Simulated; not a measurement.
V, one cell by several methods

```xyz
1
Lattice="-1.4912 1.4912 1.4912 1.4912 -1.4912 1.4912 1.4912 1.4912 -1.4912" Properties=species:S:1:pos:R:3 pbc="T T T"
V     0.0000    0.0000    0.0000
```

The conventional cell has a = 2.982 Å, b = 2.982 Å, c = 2.982 Å, α = 90.00°, β = 90.00°, γ = 90.00°. V (atom 1) is surrounded by 8 V at 2.58 Å.

Structure from Materials Project entry mp-146 (possibly hypothetical), not relaxed further.

Spin polarisation is left out, and whether a magnetic state lies lower isn't shown here.

All numbers are computed: DFT, r2SCAN, PAW with the program's default frozen-core files, scalar-relativistic; DFT, r2SCAN, all-electron PAW with datasets made for the crystal, scalar-relativistic; DFT, r2SCAN, all-electron LAPW, scalar-relativistic.

For PAW: a Γ-centred 15×15×15 k mesh, Fermi–Dirac smearing of 0.03 eV, cutoff 500 eV, no spin polarisation; the PAW files were made with PBE, and the program remakes their frozen cores for this functional. The crystal-made all-electron datasets (AE datasets) take a cutoff of 300 eV at this cell. LAPW targets a basis error of 0.25 meV/atom. The runs share mesh, smearing and spin set-up. Plane-wave (PAW) pressures include the program's estimate of the Pulay term.

Stress and pressure are positive in compression.

Levels count from the Fermi level.

| quantity | PAW | AE datasets | LAPW |
| --- | --- | --- | --- |
| pressure (GPa) | -0.38 | -0.45 | -0.41 |
| highest filled level at Γ (eV) | -7.095 | -7.100 | -7.100 |
| lowest empty level at Γ (eV) | 0.484 | 0.487 | 0.487 |
| highest filled level at H (eV) | -3.184 | -3.181 | -3.181 |
| lowest empty level at H (eV) | 3.954 | 3.956 | 3.956 |
| highest filled level at P (eV) | -1.231 | -1.230 | -1.230 |
| lowest empty level at P (eV) | 3.162 | 3.163 | 3.163 |

PAW's pressure differs from the LAPW value by +0.04 GPa.

Run times: 3 timed runs behind this took 11 to 15 s of wall time each, on one thread (processor not recorded). Launch command: `dft run input.yaml --threads 1 --pin off --max-ram 2048MiB --backend cpu --events-out ev --progress --plain --runs-dir out`. The program was a development build.
